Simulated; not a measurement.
A plane-wave DFT run (scalar-relativistic PAW potentials unless the input names others): input and command.

```yaml
crystal:
  lattice:
    - [-3.359062787, 0.0, 0.0]
    - [-1.6795313935, -2.9090337065, 0.0]
    - [0.0, 0.0, 22.5442886415]
  atoms:
    - { symbol: Ti, position: [0.3333333333, 0.3333333333, 0.3669286023] }
    - { symbol: Ti, position: [0.3333333333, 0.3333333333, 0.6115709342] }
    - { symbol: Ti, position: [0.3333333333, 0.3333333333, 0.1222862703] }
    - { symbol: S, position: [0.6666666667, 0.6666666667, 0.4303100525] }
    - { symbol: S, position: [0.6666666667, 0.6666666667, 0.674949209] }
    - { symbol: S, position: [0.6666666667, 0.6666666667, 0.1856679005] }
    - { symbol: S, position: [0.0, 0.0, 0.5481893041] }
    - { symbol: S, position: [0.0, 0.0, 0.0589079956] }
    - { symbol: S, position: [0.0, 0.0, 0.303547152] }
basis:
  ecutwfc: 420
kpoints:
  mp_grid: { grid: [0, 13, 3] }
hamiltonian:
  xc: pbe
  dispersion: d3bj
scf:
  occupations: { method: gaussian, width: 0.15 }
  max_iter: 80
output:
  forces: true
  eigenvalues: true
  stress: true
```

```bash
dft run input.yaml --threads 2 --pin off --max-ram 5120MiB --backend cpu --events-out ev --progress --plain --runs-dir out
```

Task: What is wrong with this input?

Result: The program refuses it, because of a mesh with a zero (kpoints.mp_grid.grid: [13, 13, 3] → [0, 13, 3]). With the sound run's settings it is accepted.

Abridged log:
```
Error: invalid value for `kpoints.mp_grid.grid`: each dimension must be in 1..=255
```